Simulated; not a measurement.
YNi2P2: computed DOS

```
Y Ni P
1.0
    -1.92950    1.92950    4.66600
     1.92950   -1.92950    4.66600
     1.92950    1.92950   -4.66600
Y Ni P
1 2 2
Direct
  0.00000 0.00000 0.00000
  0.75000 0.25000 0.50000
  0.25000 0.75000 0.50000
  0.37500 0.37500 0.00000
  0.62500 0.62500 0.00000
```

The cell is COD entry 1538586, as deposited and not checked against the literature; nothing was relaxed. Its inner coordinates are ideal values, not refined ones.

The calculation used an electronic-structure code, DFT, PBE, all-electron LAPW, scalar-relativistic.

Sampling and basis: a Γ-centred 9×9×11 k mesh, Fermi–Dirac smearing of 0.03 eV, basis error target 1 meV/atom, spin-polarised from start moments Ni2 1.5, Ni3 1.5 μB (the moments died away, and the run ended non-magnetic); this mesh doesn't keep the crystal's whole symmetry, which leaves small spurious terms.

States per eV and cell, averaged over 0.4 eV, from -12.2 to 4.4 eV, with energies (bin centres) from the Fermi level; empty bins are left out. The partial columns, the largest 5 alone, are projections on Löwdin-orthogonalised atomic shells (those that the program's projection atoms carry: the occupied ones and, for some elements, an empty d or f shell; other empty shells have no column), summed over atoms of an element. Weights on diffuse s and p shells depend on that basis and aren't pure angular character.

```
E (eV)  total  Ni 3d  P 3p  Y 4d  P 3s  Ni 4s
 -12.1   0.16   0.00  0.02  0.01  0.08   0.05
 -11.7   0.49   0.01  0.06  0.04  0.26   0.11
 -11.3   1.11   0.04  0.13  0.11  0.63   0.16
 -10.9   1.70   0.09  0.19  0.16  1.07   0.15
 -10.5   1.51   0.11  0.15  0.09  1.08   0.05
 -10.1   0.04   0.00  0.00  0.00  0.03   0.00
  -7.7   0.07   0.01  0.05  0.01  0.00   0.01
  -7.3   1.30   0.09  0.83  0.10  0.03   0.16
  -6.9   2.27   0.21  1.40  0.13  0.05   0.32
  -6.5   2.31   0.34  1.36  0.14  0.07   0.27
  -6.1   1.70   0.30  0.97  0.12  0.06   0.15
  -5.7   2.65   0.51  1.69  0.15  0.08   0.09
  -5.3   3.12   0.78  1.88  0.23  0.05   0.10
  -4.9   3.85   1.18  2.17  0.26  0.04   0.10
  -4.5   3.68   1.34  1.83  0.33  0.02   0.08
  -4.1   3.50   1.38  1.75  0.26  0.01   0.02
  -3.7   3.84   2.32  0.82  0.33  0.10   0.01
  -3.3   4.17   3.30  0.38  0.21  0.04   0.01
  -2.9   6.97   6.03  0.24  0.30  0.02   0.03
  -2.5   7.06   6.26  0.15  0.34  0.02   0.03
  -2.1   8.92   8.09  0.18  0.35  0.04   0.03
  -1.7   4.54   3.63  0.27  0.37  0.05   0.05
  -1.3   2.84   1.84  0.32  0.43  0.04   0.05
  -0.9   5.22   3.91  0.59  0.50  0.04   0.05
  -0.5   3.08   1.98  0.49  0.42  0.06   0.04
  -0.1   1.82   0.91  0.41  0.35  0.04   0.02
   0.3   1.15   0.49  0.29  0.27  0.03   0.01
   0.7   1.95   0.57  0.53  0.49  0.18   0.04
   1.1   2.24   0.58  0.63  0.58  0.21   0.08
   1.5   1.44   0.30  0.36  0.49  0.12   0.06
   1.9   1.35   0.24  0.30  0.51  0.09   0.06
   2.3   2.72   0.39  0.40  1.28  0.19   0.11
   2.7   3.95   0.45  0.47  1.92  0.30   0.23
   3.1   3.59   0.33  0.53  1.71  0.25   0.20
   3.5   3.77   0.28  0.66  1.87  0.20   0.17
   3.9   4.23   0.24  0.75  2.16  0.18   0.21
   4.3   4.64   0.23  0.93  2.07  0.19   0.29
```

(1) Which of the resolved shells contributes most within 0.3 eV of the Fermi level?

(2) Where is the centre of the filled Ni 3d states between -14 eV and the top of the filled states?

Answers

(1) Ni 3d, with 48 % of all states there; P 3p follows with 23 %.

(2) -2.63 eV from the Fermi level.

The run behind this (5 atoms in its input) took 7.8 min of wall time on 2 threads (processor not recorded). The program was a development build.
